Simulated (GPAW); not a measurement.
# C (Fd-3m) in GPAW: further runs

The runs below take C through equation of state, band structure, with r2SCAN+D4, BLYP, WC, PBE.

All numbers are computed with GPAW 26.7.0; they aren't measurements. Logs are shortened: lines on timing, memory, paths and dates and some standing lists are left out, and cuts for length are marked. The log counts tension as positive stress, the text compression.

**Experimental background.**

“Equation of state of cubic boron nitride at high pressures and temperatures”, 2007, arxiv:cond-mat/0702656 quotes, for a bulk crystal of C: bulk modulus 442 ± 5 GPa.

The runs below are set against these values where they give the same quantity.

**1. The structure**

The structure is cubic, space group Fd-3m (No. 227). The conventional cell has a = 3.567 Å, b = 3.567 Å, c = 3.567 Å, α = 90.00°, β = 90.00°, γ = 90.00°. C (site symmetry -43m) has 4 C at 1.54 Å as nearest neighbours.

This isn't the form of C at room conditions, which is graphite.

**2. Equation of state, r2SCAN+D4**

File run.py:

```python
from ase.calculators.mixing import SumCalculator
from ase.eos import EquationOfState
from ase.io import Trajectory, read
from ase.units import GPa
from dftd4.ase import DFTD4
from gpaw import GPAW, PW

atoms = read('POSCAR')

traj = Trajectory('eos.traj', 'w')
volumes, energies = [], []
for x in [0.94, 0.96, 0.98, 1.0, 1.02, 1.04, 1.06]:
    a = atoms.copy()
    a.set_cell(atoms.cell * x**(1 / 3), scale_atoms=True)
    calc = GPAW(mode=PW(800),
                xc='MGGA_X_R2SCAN+MGGA_C_R2SCAN',
                kpts={'size': (10, 10, 10), 'gamma': True},
                occupations={'name': 'fermi-dirac', 'width': 0.05},
                nbands=11,
                convergence={'density': 1e-05, 'energy': 1e-05},
                maxiter=150,
                txt=f'eos-{x:.2f}.txt')
    a.calc = SumCalculator([calc, DFTD4(method='r2scan')])
    energies.append(a.get_potential_energy())
    volumes.append(a.get_volume())
    p = -a.get_stress()[:3].mean() / GPa
    calc.write(f'eos-{x:.2f}.gpw')
    traj.write(a)
    print(f'{x:.2f} {volumes[-1]:10.4f} A^3 {energies[-1]:14.6f} eV {p:9.3f} GPa', flush=True)

v0, e0, B = EquationOfState(volumes, energies, eos='birchmurnaghan').fit()
print(f'V0 = {v0:.4f} A^3, E0 = {e0:.6f} eV, B0 = {B / GPa:.2f} GPa')
```

File POSCAR:

```
C
1.0
    0.0000000000      1.7833700000      1.7833700000
    1.7833700000      0.0000000000      1.7833700000
    1.7833700000      1.7833700000      0.0000000000
C
2
Direct
    0.7500000000      0.7500000000      0.7500000000
    0.5000000000      0.5000000000      0.5000000000
```

Potentials or basis: GPAW PAW data sets (gpaw-data 1.2.1), pw.

Launch:

```console
$ OMP_NUM_THREADS=1 python run.py
```

Output:

```text
__  _  _
 | _ |_)|_||  |
 |__||  | ||/\| - 26.7.0

Input parameters:
  mode=PW(ecut=800.0),
  convergence={'density': 1e-05, 'energy': 1e-05},
  kpts=MonkhorstPack(size=(10, 10, 10), gamma=True),
  maxiter=150,
  nbands=11,
  occupations=Occupations(name='fermi-dirac', width=0.05),
  xc=XC(name='MGGA_X_R2SCAN+MGGA_C_R2SCAN')

Diagonalizing LCAO Hamiltonian
Converting LCAO to pw mode

          C
       C

Atoms  # Å, Bohr magnetons
|   | symbol |        x |        y |        z |    initial magnetic moments |
|---|--------|----------|----------|----------|-----------------------------|
| 0 |      C | 2.620447 | 2.620447 | 2.620447 | ( 0.0000,  0.0000,  0.0000) |
| 1 |      C | 1.746964 | 1.746964 | 1.746964 | ( 0.0000,  0.0000,  0.0000) |

Unit cell  # Å
| periodic |        x |        y |        z |  lengths |    angles |
|----------|----------|----------|----------|----------|-----------|
|      yes | 0.000000 | 1.746964 | 1.746964 | 2.470581 | 60.000000 |
|      yes | 1.746964 | 0.000000 | 1.746964 | 2.470581 | 60.000000 |
|      yes | 1.746964 | 1.746964 | 0.000000 | 2.470581 | 60.000000 |

Number of symmetries: 24
Symmetry operations  # r_c * U_cc + t_c -> r_c
|    | kind |            matrix            |
|----|------|------------------------------|
|  0 |  E   |  1, 0, 0,  0, 1, 0,  0, 0, 1 |
|  1 |  σ   |  1, 0, 0,  0, 0, 1,  0, 1, 0 |
|  2 |  σ   |  1, 0,-1,  0, 1,-1,  0, 0,-1 |
|  3 |  C3  |  1, 0,-1,  0, 0,-1,  0, 1,-1 |
|  4 |  C3  |  1,-1, 0,  0,-1, 1,  0,-1, 0 |
|  5 |  σ   |  1,-1, 0,  0,-1, 0,  0,-1, 1 |
|  6 |  σ   |  0, 1, 0,  1, 0, 0,  0, 0, 1 |
|  7 |  C3  |  0, 1, 0,  0, 0, 1,  1, 0, 0 |
|  8 |  C2  |  0, 1,-1,  1, 0,-1,  0, 0,-1 |
|  9 |  S4  |  0, 1,-1,  0, 0,-1,  1, 0,-1 |
| 10 |  C3  |  0, 0, 1,  1, 0, 0,  0, 1, 0 |
| 11 |  σ   |  0, 0, 1,  0, 1, 0,  1, 0, 0 |
| 12 |  S4  |  0, 0,-1,  1, 0,-1,  0, 1,-1 |
| 13 |  C3  |  0, 0,-1,  0, 1,-1,  1, 0,-1 |
| 14 |  S4  |  0,-1, 1,  1,-1, 0,  0,-1, 0 |
| 15 |  C2  |  0,-1, 1,  0,-1, 0,  1,-1, 0 |
| 16 |  C3  |  0,-1, 0,  1,-1, 0,  0,-1, 1 |
| 17 |  S4  |  0,-1, 0,  0,-1, 1,  1,-1, 0 |
| 18 |  S4  | -1, 1, 0, -1, 0, 1, -1, 0, 0 |
| 19 |  C3  | -1, 1, 0, -1, 0, 0, -1, 0, 1 |
| 20 |  C3  | -1, 0, 1, -1, 1, 0, -1, 0, 0 |
| 21 |  S4  | -1, 0, 1, -1, 0, 0, -1, 1, 0 |
| 22 |  σ   | -1, 0, 0, -1, 1, 0, -1, 0, 1 |
| 23 |  C2  | -1, 0, 0, -1, 0, 1, -1, 1, 0 |

BZ-sampling:
  Number of BZ points: 1000
  Number of IBZ points: 47

  Monkhorst-Pack size: [10, 10, 10]
  Monkhorst-Pack shift: [0.05, 0.05, 0.05]

K-points  # in reciprocal-cell coordinates
|     |                                coordinates |     weight |
|-----|--------------------------------------------|------------|
|   0 | (  0.00000000,   0.00000000,   0.00000000) | 0.00100000 |
|   1 | (  0.10000000,   0.10000000,   0.00000000) | 0.00600000 |
|   2 | (  0.10000000,   0.10000000,   0.10000000) | 0.00800000 |
|   3 | (  0.20000000,   0.10000000,   0.10000000) | 0.01200000 |
|   4 | (  0.20000000,   0.20000000,   0.00000000) | 0.00600000 |
|   5 | (  0.20000000,   0.20000000,   0.10000000) | 0.02400000 |
|   6 | (  0.20000000,   0.20000000,   0.20000000) | 0.00800000 |
|   7 | (  0.30000000,   0.20000000,   0.10000000) | 0.02400000 |
|   8 | (  0.30000000,   0.20000000,   0.20000000) | 0.02400000 |
|   9 | (  0.30000000,   0.30000000,   0.00000000) | 0.00600000 |
| ... |                                            |            |
|  46 | (  0.50000000,   0.50000000,   0.50000000) | 0.00400000 |

Plane wave coefficients: 568
Cutoff: 800.0 eV

Spin-components: 1 (collinear spins)
Bands:           11
Projectors:      10
Spin-degeneracy: 2
Datatype:        complex128

Parallelization:
  kpt:    1
  domain: 1
  band:   1

Density:
  Valence electrons: 8.0
  Components: 1
  Grid points: [18 18 18]
  Charge: 0.0  # |e|

Potential:
  Grid points: [18 18 18]

species:
  C:
    name:    Carbon
    Z:       6.0
    valence: 4
    core:    2
    charge:  0.0  # [|e|]
    compensation charges:
      type: gauss
      rc: 0.20  # [Å]
      lmax: 2
    cutoffs:
      filter: 1.14  # [Å]
      core: 1.14  # [Å]
    projectors
    | kind |    occ | energy [eV] | rcut [Å] |
    |------|--------|-------------|----------|
    |   2s |  2.000 |     -13.751 |    0.635 |
    |   2p |  2.000 |      -5.284 |    0.635 |
    |    s |        |      13.461 |    0.635 |
    |    p |        |      21.927 |    0.635 |
    |    d |        |       0.000 |    0.635 |

    Using partial waves for C as LCAO basis

Reference energy: -2055.256231  # eV

eigensolver:
  PPCG
  Converge bands: occupied
  niter=2

density mixing:
  MSR1-Mixer
  Pratt-step length: 0.05
  Maximum mixing coefficient: 0.75
  Old densities: 10
  SVD Regularization: 0.005
  Good broyden scale: 1.0
  Trust region scale: 1.0
  Backstep threshold: 4.0
  History deletion threshold: 6.0
  Fourier metric: weight=20.0, sigma=0.015

occupation numbers:
  Fermi-Dirac:
    width: 0.0500  # eV

poisson solver:
  ecut: 6400.0  # eV

xc functional:
  name: MGGA_X_R2SCAN+MGGA_C_R2SCAN with 2 nearest neighbor stencil

convergence criteria:
- Maximum integral of absolute [dens]ity change: 1e-05 electrons / valence electron
- Maximum [total energy] change in last 3 cyles: 1e-05 eV / valence electron
- Maximum integral of absolute [eigenst]ate change: 4e-08 eV^2 / valence electron
maximum number of iterations: 150

SCF iterations
|iter     | |      energy | eigst |  dens |
|---------|-|-------------|-------|-------|
|iter:   1| |  -21.697579 | +0.12 |       |
|iter:   2| |  -19.923789 | -1.39 | -0.81 |
|iter:   3| |  -19.628667 | -1.38 | -0.83 |
|iter:   4| |  -19.632968 | -3.27 | -1.61 |
|iter:   5| |  -19.632921 | -4.37 | -2.10 |
|iter:   6| |  -19.632925c| -6.64 | -3.48 |
|iter:   7| |  -19.632925c| -7.28 | -3.94 |
|iter:   8| |  -19.632925c| -8.40c| -5.44c|

Converged in 8 steps
Energy contributions relative to reference atoms: (reference = -2055.256231)

Energy contributions:
  Kinetic:          20.919753
  Coulomb:         -18.467704
  Zero:              0.029910
  External:          0.000000
  Xc:              -22.114883
  Entropy:          -0.000000
  Spinorbit:         0.000000
  ----------------------------
  Free energy:     -19.632925
  Extrapolated:    -19.632925

dipole moment: (2.131216, 2.131216, 2.131216)  # |e|*Ang

Fermi level: 13.991
Eigenvalues  # (at kpt = [0.000, 0.000, 0.000])
| band index |      eig [eV] | occ [0-2] |
|------------|---------------|-----------|
|          0 |       -10.449 |     2.000 |
|          1 |        13.100 |     2.000 |
|          2 |        13.100 |     2.000 |
|          3 |        13.100 |     2.000 |
|          4 |        19.145 |     0.000 |
|          5 |        19.145 |     0.000 |
|          6 |        19.145 |     0.000 |
|          7 |        28.467 |     0.000 |
|          8 |        34.405 |     0.000 |
|          9 |        41.217 |     0.000 |
|         10 |        41.705 |     0.000 |

Gap: 4.528 eV
Transition (v -> c):
  (s=0, k=0, n=3, [0.00, 0.00, 0.00]) -> (s=0, k=24, n=4, [0.40, 0.40, 0.00])
Direct/indirect transitions are different
Direct gap: 6.045 eV
Transition at: (s=0, k=0, n=3, [0.00, 0.00, 0.00])

Stress tensor  # eV/Ang^3
|         x |         y |         z |
|-----------|-----------|-----------|
| -0.172183 | -0.000000 |  0.000000 |
| -0.000000 | -0.172183 |  0.000000 |
|  0.000000 |  0.000000 | -0.172183 |

# Writing to eos-0.94.gpw (mode='')
```

It took 2.6 min on 1 thread of Arm Neoverse V2, shared host; peak memory 0.24 GiB.

What came out:

```
Equilibrium volume : 5.62 Å³/atom (rough: see the caveat)
Bulk modulus       : 455 GPa (rough)
```

Energy against volume, from the lowest point:
```
volume (Å³/atom)  energy (meV/atom)
           5.332              21.71
           5.445               7.15
           5.558               0.17
           5.672               0.00
           5.785               6.05
           5.899              17.82
           6.012              34.67
```

Caveat: the PAW data sets were made with another functional, which shifts forces and pressure a little.

**3. Equation of state, BLYP**

File run.py:

```python
from ase import Atoms
from ase.eos import EquationOfState
from ase.io import Trajectory
from ase.units import GPa
from gpaw import GPAW, PW, setup_paths

setup_paths.insert(0, '.')

atoms = Atoms(['C', 'C'],
              cell=[[0.0, 1.78337, 1.78337],
                    [1.78337, 0.0, 1.78337],
                    [1.78337, 1.78337, 0.0]],
              scaled_positions=[[0.75, 0.75, 0.75],
                                [0.5, 0.5, 0.5]],
              pbc=True)

traj = Trajectory('eos.traj', 'w')
volumes, energies = [], []
for x in [0.94, 0.96, 0.98, 1.0, 1.02, 1.04, 1.06]:
    a = atoms.copy()
    a.set_cell(atoms.cell * x**(1 / 3), scale_atoms=True)
    calc = GPAW(mode=PW(800),
                xc='BLYP',
                kpts={'size': (10, 10, 10), 'gamma': True},
                occupations={'name': 'fermi-dirac', 'width': 0.05},
                nbands=11,
                convergence={'density': 1e-05, 'energy': 1e-05},
                eigensolver='davidson',
                maxiter=150,
                txt=f'eos-{x:.2f}.txt')
    a.calc = calc
    energies.append(a.get_potential_energy(force_consistent=True))
    volumes.append(a.get_volume())
    p = -a.get_stress()[:3].mean() / GPa
    calc.write(f'eos-{x:.2f}.gpw')
    traj.write(a)
    print(f'{x:.2f} {volumes[-1]:10.4f} A^3 {energies[-1]:14.6f} eV {p:9.3f} GPa', flush=True)

v0, e0, B = EquationOfState(volumes, energies, eos='birchmurnaghan').fit()
print(f'V0 = {v0:.4f} A^3, E0 = {e0:.6f} eV, B0 = {B / GPa:.2f} GPa')
```

Potentials or basis: PAW data sets generated in the run's folder for this functional, pw.

Launch:

```console
$ gpaw-setup -f BLYP C
$ OMP_NUM_THREADS=1 python run.py
```

It took 41 s on 1 thread of Arm Neoverse V2, shared host; peak memory 0.18 GiB.

The run converged. Its results:

```
Equilibrium volume                      : 5.83 Å³/atom
Bulk modulus                            : 406 GPa
Pressure derivative of the bulk modulus : 3.8
```

Energy against volume, from the lowest point:
```
volume (Å³/atom)  energy (meV/atom)
           5.332              60.85
           5.445              34.77
           5.558              16.44
           5.672               5.05
           5.785               0.00
           5.899               0.81
           6.012               6.84
```

**4. Band structure, WC**

File run.py:

```python
from ase import Atoms
from ase.dft.bandgap import bandgap
from ase.io import write
from ase.units import GPa
from gpaw import GPAW, PW, setup_paths

setup_paths.insert(0, '.')

atoms = Atoms(['C', 'C'],
              cell=[[0.0, 1.78337, 1.78337],
                    [1.78337, 0.0, 1.78337],
                    [1.78337, 1.78337, 0.0]],
              scaled_positions=[[0.75, 0.75, 0.75],
                                [0.5, 0.5, 0.5]],
              pbc=True)

calc = GPAW(mode=PW(800),
            xc='WC',
            kpts={'size': (10, 10, 10), 'gamma': True},
            occupations={'name': 'fermi-dirac', 'width': 0.05},
            nbands=11,
            convergence={'density': 1e-05, 'energy': 1e-05},
            maxiter=150,
            txt='gpaw.txt')
atoms.calc = calc
energy = atoms.get_potential_energy()
forces = atoms.get_forces()
stress = atoms.get_stress()
calc.write('gs.gpw')
write('result.traj', atoms)
print(f'Energy: {energy:.6f} eV')
print('Forces (eV/A):')
print(forces.round(4))
print('Stress (GPa):', (stress / GPa).round(3))
print('Fermi level:', round(calc.get_fermi_level(), 4), 'eV')
print(f'Gap: {bandgap(calc)[0]:.4f} eV, direct: {bandgap(calc, direct=True)[0]:.4f} eV')

path = atoms.cell.bandpath('GXWKGLUWLK,UX', npoints=60, eps=1e-4)
bs_calc = calc.fixed_density(kpts=path, symmetry='off', nbands=18,
                             convergence={'bands': 'CBM+6.0', 'eigenstates': 1e-6}, txt='bands.txt')
bs = bs_calc.band_structure()
bs.write('bs.json')
print(f'Gap on the path: {bandgap(bs_calc)[0]:.4f} eV')
```

Launch:

```console
$ gpaw-setup -f WC C
$ OMP_NUM_THREADS=1 python run.py
```

It took 13 s on 1 thread of Arm Neoverse V2, shared host; peak memory 0.16 GiB.

It converged, with:

```yaml
Free_energy: -19.0973 eV
Pressure: -5.1 GPa
Band_gap_on_the_k_mesh: 4.08 eV, indirect (least direct gap 5.57 eV)
Band_gap_along_the_path: 4.05 eV, indirect (least direct gap 5.57 eV)
```

Levels at the corners of the path, in eV from the valence-band top:
```
point  band 2  band 3  band 4  band 5  band 6  band 7
    Γ    0.00    0.00    0.00    5.57    5.57    5.57
    X  -12.75   -6.31   -6.31    4.66    4.66   16.76
    W  -11.94   -8.37   -8.37   10.50   10.50   12.31
    K  -11.72   -9.37   -5.37    5.58   10.66   14.33
    Γ    0.00    0.00    0.00    5.57    5.57    5.57
    L  -13.42   -2.80   -2.80    8.42    8.42    8.84
    U  -11.72   -9.37   -5.37    5.58   10.66   14.33
    W  -11.94   -8.37   -8.37   10.50   10.50   12.31
    L  -13.42   -2.80   -2.80    8.42    8.42    8.84
    K  -11.72   -9.37   -5.37    5.58   10.66   14.33
    U  -11.72   -9.37   -5.37    5.58   10.66   14.33
    X  -12.75   -6.31   -6.31    4.66    4.66   16.76
```

**5. Equation of state, PBE**

File run.py:

```python
from ase.eos import EquationOfState
from ase.io import Trajectory, read
from ase.units import GPa
from gpaw import GPAW

atoms = read('C.xyz')

traj = Trajectory('eos.traj', 'w')
volumes, energies = [], []
for x in [0.94, 0.96, 0.98, 1.0, 1.02, 1.04, 1.06]:
    a = atoms.copy()
    a.set_cell(atoms.cell * x**(1 / 3), scale_atoms=True)
    calc = GPAW(mode='lcao',
                h=0.18,
                basis='dzp',
                xc='PBE',
                kpts={'size': (10, 10, 10), 'gamma': True},
                occupations={'name': 'fermi-dirac', 'width': 0.05},
                convergence={'density': 1e-05, 'energy': 1e-05},
                maxiter=150,
                txt=f'eos-{x:.2f}.txt')
    a.calc = calc
    energies.append(a.get_potential_energy(force_consistent=True))
    volumes.append(a.get_volume())
    calc.write(f'eos-{x:.2f}.gpw')
    traj.write(a)
    print(f'{x:.2f} {volumes[-1]:10.4f} A^3 {energies[-1]:14.6f} eV', flush=True)

v0, e0, B = EquationOfState(volumes, energies, eos='birchmurnaghan').fit()
print(f'V0 = {v0:.4f} A^3, E0 = {e0:.6f} eV, B0 = {B / GPa:.2f} GPa')
```

File C.xyz:

```xyz
2
Lattice="0.0000000000 1.7833700000 1.7833700000 1.7833700000 0.0000000000 1.7833700000 1.7833700000 1.7833700000 0.0000000000" Properties=species:S:1:pos:R:3 pbc="T T T"
C      2.6750550000      2.6750550000      2.6750550000
C      1.7833700000      1.7833700000      1.7833700000
```

Potentials or basis: GPAW PAW data sets (gpaw-data 1.2.1), lcao:dzp.

Launch:

```console
$ OMP_NUM_THREADS=1 python run.py
```

It took 3.7 min on 1 thread of Arm Neoverse V2, shared host; peak memory 0.17 GiB.

It converged, with:

```
Equilibrium volume : 5.70 Å³/atom (rough: see the caveat)
Bulk modulus       : 475 GPa (rough)
```

Energy against volume, from the lowest point:
```tsv
volume (Å³/atom)	energy (meV/atom)
5.332	37.51
5.445	18.60
5.558	5.75
5.672	0.00
5.785	2.13
5.899	10.60
6.012	23.97
```

Caveat: the fit is doubtful: noisy points or a state that changes with volume; the real-space grid adds noise to forces; the basis of atomic orbitals isn't converged, which shifts pressures, moduli and gaps.

**6. Equation of state, PBE**

File run.py:

```python
from ase import Atoms
from ase.eos import EquationOfState
from ase.io import Trajectory
from ase.units import GPa
from gpaw import GPAW, PW, setup_paths

setup_paths.insert(0, '.')

atoms = Atoms(['C', 'C'],
              cell=[[0.0, 1.78337, 1.78337],
                    [1.78337, 0.0, 1.78337],
                    [1.78337, 1.78337, 0.0]],
              scaled_positions=[[0.75, 0.75, 0.75],
                                [0.5, 0.5, 0.5]],
              pbc=True)

traj = Trajectory('eos.traj', 'w')
volumes, energies = [], []
for x in [0.94, 0.96, 0.98, 1.0, 1.02, 1.04, 1.06]:
    a = atoms.copy()
    a.set_cell(atoms.cell * x**(1 / 3), scale_atoms=True)
    calc = GPAW(mode=PW(800),
                xc='PBE',
                kpts={'size': (10, 10, 10), 'gamma': True},
                occupations={'name': 'fermi-dirac', 'width': 0.05},
                setups={'C': 'jth'},
                nbands=-7,
                convergence={'density': 1e-05, 'energy': 1e-05},
                maxiter=150,
                txt=f'eos-{x:.2f}.txt')
    a.calc = calc
    energies.append(a.get_potential_energy(force_consistent=True))
    volumes.append(a.get_volume())
    p = -a.get_stress()[:3].mean() / GPa
    calc.write(f'eos-{x:.2f}.gpw')
    traj.write(a)
    print(f'{x:.2f} {volumes[-1]:10.4f} A^3 {energies[-1]:14.6f} eV {p:9.3f} GPa', flush=True)

v0, e0, B = EquationOfState(volumes, energies, eos='birchmurnaghan').fit()
print(f'V0 = {v0:.4f} A^3, E0 = {e0:.6f} eV, B0 = {B / GPa:.2f} GPa')
```

Potentials or basis: JTH PAW 2.0, PBE, pw.

Launch:

```console
$ OMP_NUM_THREADS=1 python run.py
```

Wall time 44 s (1 thread of Arm Neoverse V2, shared host); peak memory 0.18 GiB.

The run converged. Its results:

| Property | Result |
| --- | --- |
| Equilibrium volume | 5.68 Å³/atom (rough: see the caveat) |
| Bulk modulus | 417 GPa (rough) |

Energy against volume, from the lowest point:
| volume (Å³/atom) | energy (meV/atom) |
| --- | --- |
| 5.332 | 35.47 |
| 5.445 | 13.59 |
| 5.558 | 3.37 |
| 5.672 | 0.00 |
| 5.785 | 0.75 |
| 5.899 | 9.12 |
| 6.012 | 19.05 |

Caveat: the energies scatter about the fit; the fit is doubtful: noisy points or a state that changes with volume; the program truncates these outside data sets.

**7. Against experiment**

Step 3. Against the measured bulk modulus of C, 442 GPa (quoted in “Equation of state of cubic boron nitride at high pressures and temperatures”, 2007, arxiv:cond-mat/0702656), the calculated 406 GPa is off by -8.1 %. 3 values of this kind are on record (442 to 444.8 GPa); this one was drawn at random among those near their median, those with a stated uncertainty first. The fit is for a static lattice scaled at fixed shape and fixed fractional positions. The cell as given is a measured one (5.67 Å³/atom); BLYP puts the equilibrium volume +2.7 % from it, thermal expansion not counted.
